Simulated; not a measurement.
# LaAl2Ge2 (P-3m1): a single-point run

The task is a single-point run on LaAl2Ge2 (P-3m1). The structure is shown as the input types it.

Method: DFT PBE, scalar-relativistic, plane waves, PAW.

1 further run of the same task is left out (it didn't finish).

## Step 1: The structure to begin with

Symmetry: P-3m1, No. 164, trigonal system. Conventional cell: a = 8.168 Å, b = 8.168 Å, c = 13.306 Å, α = 90.00°, β = 90.00°, γ = 120.00°.

As a file:

```
La Al Ge
1.0
     8.16818    0.00000    0.00000
    -4.08409    7.07386    0.00000
     0.00000    0.00000   13.30648
La Al Ge
1 2 2
Direct
  0.00000 0.00000 0.00000
  0.33333 0.66667 0.63820
  0.66667 0.33333 0.36180
  0.33333 0.66667 0.27007
  0.66667 0.33333 0.72993
```

## Step 2: The run

The input, input.yaml:

```yaml
crystal:
  lattice:
    - [8.16818465, 0.0, 0.0]
    - [-4.08409233, 7.07385541, 0.0]
    - [0.0, 0.0, 13.30648221]
  atoms:
    - { symbol: La, position: [0.0, 0.0, 0.0] }
    - { symbol: Al, position: [0.3333333333333, 0.6666666666667, 0.6382024214] }
    - { symbol: Al, position: [0.6666666666667, 0.3333333333333, 0.3617975786] }
    - { symbol: Ge, position: [0.3333333333333, 0.6666666666667, 0.2700736059] }
    - { symbol: Ge, position: [0.6666666666667, 0.3333333333333, 0.7299263941] }
basis:
  ecutwfc: 420
  ecutrho_ratio: 4
kpoints:
  mp_grid: { grid: [8, 8, 4] }
hamiltonian:
  xc: pbe
scf:
  occupations: { method: gaussian, width: 0.05 }
  max_iter: 75
output:
  forces: true
  stress: true
```

Started as:

```console
$ dft run input.yaml --threads 4 --pin off --max-ram 8192MiB --backend cpu --events-out ev --progress --plain --runs-dir out
```

What happens when this is run?

The program finished normally. That alone doesn't make the input a sound one.

A unit slip: numbers in bohr are taken as ångström. The shortest distance in the input is 4.87 Å, between atoms 2 (Al) and 5 (Ge).

Fix: convert the lengths to the unit that the input reads.

One of the runs behind this, the PBE single point (5 atoms in its input), took 72 s of wall time on 4 threads of Intel Xeon at 2.5 GHz (Skylake/Cascade Lake), with a peak memory of 0.68 GiB. The host was shared, so the time is rough. The program was a development build.
